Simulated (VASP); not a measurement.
Here is a VASP 6.6.1 calculation.

Contents of INCAR:

```
SYSTEM = TiTe
PREC = Accurate ; ENCUT = 520
EDIFF = 1E-7 ; ISMEAR = -1
SIGMA = 0.1 ; LREAL = .False.
LASPH = .True. ; NELM = 150
ALGO = Normal ; ISIF = 2
LWAVE = .False. ; LCHARG = .False.
ISPIN = 2 ; MAGMOM = 1 -1 0 0
LORBIT = 11 ; LMAXMIX = 4
GGA = PE ; NBANDS = 30
```

Contents of KPOINTS:

```
Automatic mesh
0
Gamma
  7 7 4
  0 0 0
```

POSCAR

```
TiTe
1.0
    3.8339993900      0.0000000000      0.0000000000
   -1.9169997000      3.3203408700      0.0000000000
    0.0000000000      0.0000000000      6.3900000000
Ti Te
2 2
Direct
    0.0000000000      0.0000000000      0.0000000000
    0.0000000000      0.0000000000      0.5000000000
    0.3333333300      0.6666666700      0.2500000000
    0.6666666700      0.3333333300      0.7500000000
```

Potentials or basis: VASP PAW PBE potentials, release 64 (Ti_sv, Te).

Run with:

```sh
$ cat potpaw_PBE.64/Ti_sv/POTCAR potpaw_PBE.64/Te/POTCAR > POTCAR
$ mpirun -np 1 vasp_std > vasp.out
```

Task: Estimate the pressure.

Result: 8.8 GPa.

Task: What does it give for the band gap on the k mesh?

Result: None (metal or under the smearing width).

Task: What does it give for the net moment?

Result: 0.00 μB per cell.

Stress tensor (GPa, compression positive):
```
 6.83  0.00  0.00
 0.00  6.83  0.00
 0.00  0.00 12.79
```

The run has no spin-orbit coupling, so splittings on Te are missing.

The PBE single point behind this (4 atoms in its input) took 89 s (wall time) on one MPI rank of Intel Xeon Platinum 8559C (Emerald Rapids). The host was shared with other jobs.
